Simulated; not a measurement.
TlI:

```xyz
2
Lattice="4.1980 0.0000 0.0000 0.0000 4.1980 0.0000 0.0000 0.0000 4.1980" Properties=species:S:1:pos:R:3 pbc="T T T"
Tl    0.0000    0.0000    0.0000
I     2.0990    2.0990    2.0990
```

Base run:

| Property | Result |
| --- | --- |
| Program | unnamed code |
| Functional | LDA |
| Potentials or basis | all-electron LAPW, scalar-relativistic |
| Cutoff | 128 eV (chosen from the basis error) |
| Basis error allowed | 0.001 eV/atom |
| k mesh | 6 × 6 × 6 |
| Occupations | fermi-dirac, width 0.05 eV |
| Spin | no spin polarisation |

Its results: band gap on the k mesh 1.47 eV, indirect (least direct gap 1.81 eV); pressure -2.1 GPa.

Problem. The run is repeated on the same cell with these changes: functional from LDA to r2SCAN. What comes out?

Solution. Band gap on the k mesh 1.96 eV, indirect (least direct gap 2.41 eV); pressure 0.7 GPa.

r2SCAN gives the wider gap, since meta-GGAs in the generalised Kohn-Sham scheme recover part of the derivative discontinuity.

Caveats: spin-orbit coupling is left out, which as a rule narrows the gap of such compounds by several tenths of an eV.

Wall times with 2 atoms in the input: LDA band structure, 14 s; r2SCAN band structure, 19 s. They ran on one thread of AMD EPYC 7R43 (Zen 3). Each time covers all that its run computed. The hosts were shared, and the program was a development build.
